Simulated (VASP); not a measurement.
**SrVO3: single point with PBE**

Crystal: SrVO3.

```
Sr V O
1.0
     3.85886    0.00000    0.00000
     0.00000    3.85886    0.00000
     0.00000    0.00000    3.85886
Sr V O
1 1 3
Cartesian
  1.9294 1.9294 1.9294
  0.0000 0.0000 0.0000
  1.9294 0.0000 0.0000
  0.0000 1.9294 0.0000
  0.0000 0.0000 1.9294
```

* Program: VASP 6.6.1
* Task: single point
* Functional: PBE
* Potentials or basis: VASP PAW PBE potentials, release 64 (Sr_sv, V_sv, O)
* Cutoff: 520 eV
* k mesh: 10 × 10 × 10
* Occupations: gaussian, width 0.1 eV
* Spin: collinear spin, typed start
* Starting moments: [0.0, 0.42, 0.0, 0.0, 0.0] μB
* Dipole correction: no
* Further INCAR settings: ALGO = Normal; EDIFF = 1e-07; NBANDS = 32

- Pressure: 0.9 GPa
- Band gap on the k mesh: none (metal or under the smearing width)
- Net moment: 0.34 μB per cell
- Site moments: Sr +0.00; V +0.32; O -0.00 μB
- Valence electrons inside the program's atomic spheres: Sr 8.01; V 11.55; O 5.04

Levels at points of the mesh, in eV from the Fermi level:
Spin up:
| k point | band 16 | band 17 | band 18 | band 19 | band 20 | band 21 | band 22 | band 23 | band 24 | band 25 |
| --- | --- | --- | --- | --- | --- | --- | --- | --- | --- | --- |
| (0.00, 0.00, 0.00) | -3.22 | -3.22 | -2.41 | -2.41 | -2.41 | -1.14 | -1.14 | -1.14 | 1.13 | 1.13 |
| (0.50, 0.00, 0.00) | -4.56 | -4.55 | -4.06 | -2.85 | -2.85 | -1.03 | 0.77 | 0.77 | 1.14 | 3.40 |
| (0.50, 0.50, 0.00) | -5.07 | -4.11 | -3.61 | -3.61 | -2.11 | 0.74 | 0.74 | 1.08 | 2.14 | 5.29 |
| (0.50, 0.50, 0.50) | -5.90 | -5.90 | -2.02 | -2.02 | -2.02 | 1.31 | 1.31 | 1.31 | 5.17 | 5.17 |
Spin down:
```csv
k point,band 16,band 17,band 18,band 19,band 20,band 21,band 22,band 23,band 24,band 25
"(0.00, 0.00, 0.00)",-3.22,-3.22,-2.41,-2.41,-2.41,-0.77,-0.77,-0.77,1.30,1.30
"(0.50, 0.00, 0.00)",-4.48,-4.48,-4.06,-2.85,-2.85,-0.64,1.09,1.09,1.32,3.56
"(0.50, 0.50, 0.00)",-5.00,-4.10,-3.60,-3.60,-2.11,1.07,1.07,1.44,2.30,5.41
"(0.50, 0.50, 0.50)",-5.83,-5.83,-2.02,-2.02,-2.02,1.66,1.66,1.66,5.18,5.18
```

Run time: 4 min on 1 thread of Intel(R) Xeon(R) Platinum 8488C (Sapphire Rapids) (shared host), peak memory 0.3 GiB.

Caveat: semilocal functionals often make such compounds metallic where correlation or magnetic order opens a gap, which also shifts bond lengths. With open d or f shells a metallic result of PBE can be an artefact of self-interaction; +U or a hybrid may open a gap.
